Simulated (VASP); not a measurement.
The system is CrBrO.

```xyz
6
Lattice="3.2320 0.0000 0.0000 0.0000 3.8630 0.0000 0.0000 0.0000 8.3600" Properties=species:S:1:pos:R:3 pbc="T T T"
Cr    1.6160    1.9315    0.8527
Cr    0.0000    0.0000    7.5073
Br    0.0000    1.9315    2.6752
Br    1.6160    0.0000    5.6848
O     0.0000    1.9315    8.0674
O     1.6160    0.0000    0.2926
```

Base run:

```yaml
Program: VASP 6.6.1
Functional: PBEsol
Potentials_or_basis: VASP PAW PBE potentials, release 64 (Cr_pv, Br, O)
Cutoff: 520 eV
k_mesh: 7 × 6 × 3
Occupations: gaussian, width 0.05 eV
Spin: collinear spin, antiferromagnetic start
Starting_moments: "[3.0, -3.0, 0.0, 0.0, 0.0, 0.0] μB"
Hubbard_terms: Cr d U = 3.5 eV
```

Its results: band gap on the k mesh 1.91 eV, indirect (least direct gap 2.06 eV); pressure 4.9 GPa; net moment 0.00 μB per cell; site moments Cr +2.94, -2.94; Br -0.04, +0.04; O +0.00, -0.00 μB; largest force 1.354 eV/Å.

Task: The run is repeated on the same cell with these changes: spin from collinear spin, antiferromagnetic start to collinear spin, ferromagnetic start; moments at the start from [3.0, -3.0, 0.0, 0.0, 0.0, 0.0] to [3.0, 3.0, 0.0, 0.0, 0.0, 0.0]. What comes out?

Result: Band gap on the k mesh 1.35 eV, indirect (least direct gap 1.57 eV); pressure 5.0 GPa; net moment 6.00 μB per cell; site moments Cr +2.98; Br -0.04; O -0.06 μB; largest force 1.355 eV/Å.

Caveats: the PAW data sets were made with another functional, which shifts forces and pressure a little; an odd mesh through Γ misses points on the zone boundary, where band edges often lie; this functional lacks dispersion, which binds the layers, so the pressure and a relaxed spacing across them are unreliable.

Of two timed runs behind this (PBEsol+U single point; inputs of 6 atoms), the shorter took 2.2 min of wall time and the longer 4 min, on one MPI rank of Intel Xeon 6975P-C (Granite Rapids). Launch command: `mpirun -np 1 vasp_std > vasp.out`. The hosts were shared with other jobs, which can slow a run.
